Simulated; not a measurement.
## Stress against strain in CuI

```yaml
crystal:
  lattice:
    - [4.31000, 0.00000, 0.00000]
    - [-2.15500, 3.73257, 0.00000]
    - [0.00000, 0.00000, 7.09000]
  atoms:
    - { symbol: Cu, position: [0.33333, 0.66667, 0.00000] }
    - { symbol: Cu, position: [0.66667, 0.33333, 0.50000] }
    - { symbol: I, position: [0.33333, 0.66667, 0.38500] }
    - { symbol: I, position: [0.66667, 0.33333, 0.88500] }
```

Atoms are numbered in the order listed.

The cell is COD entry 9008867, as deposited and not checked against the literature; nothing was relaxed.

Spin–orbit coupling is left out, though it moves levels of the heavy atoms by tenths of an eV or more.

All numbers below come from an electronic-structure code, DFT, PBE, all-electron LAPW, scalar-relativistic.

Numerical set-up: a Γ-centred 11×11×6 k mesh, Fermi–Dirac smearing of 0.03 eV, basis error target 1 meV/atom, no spin polarisation.

The strain is applied along the Cartesian axes of the cell as listed (γ is the engineering shear, twice εxy = εyz = εzx). Fractional coordinates are held (clamped ions).

σ is the change of stress from the unstrained cell, whose pressure is -0.40 GPa (positive in compression); in σ tension is positive, so slopes are stress–strain coefficients at that pressure.

Only quantities that a quadratic follows smoothly over the whole series are listed; rougher ones are left out.

| γ | σxy (GPa) | σyz (GPa) |
| --- | --- | --- |
| -0.0300 | -0.81 | -0.47 |
| -0.0100 | -0.27 | -0.15 |
| 0.0000 | 0.00 | 0.00 |
| 0.0100 | 0.26 | 0.15 |

Task: Fit the series and read off the stiffness at zero strain.

Result: Least-squares fits y = p0 + p1 x + p2 x² to the rows give σxy (GPa): p1 = 26.5, p2 = -16; σyz (GPa): p1 = 15, p2 = -23.

Task: One run, at γ = -0.0200, is withheld. Predict its row.

Result: The fits give -0.54, -0.31; the run gave -0.54, -0.31.

Run times: 5 timed runs behind this (inputs of 4 atoms) needed 6.3 to 25 min of wall time each (median 17 min), on one thread of Arm Neoverse V1 or Intel Xeon Platinum 8375C (Ice Lake), where recorded. Launch command of the longest: `dft run input.yaml --threads 1 --pin off --max-ram 4096MiB --backend cpu --events-out ev --progress --plain --runs-dir out`. Some hosts were shared with other jobs. The program was a development build.
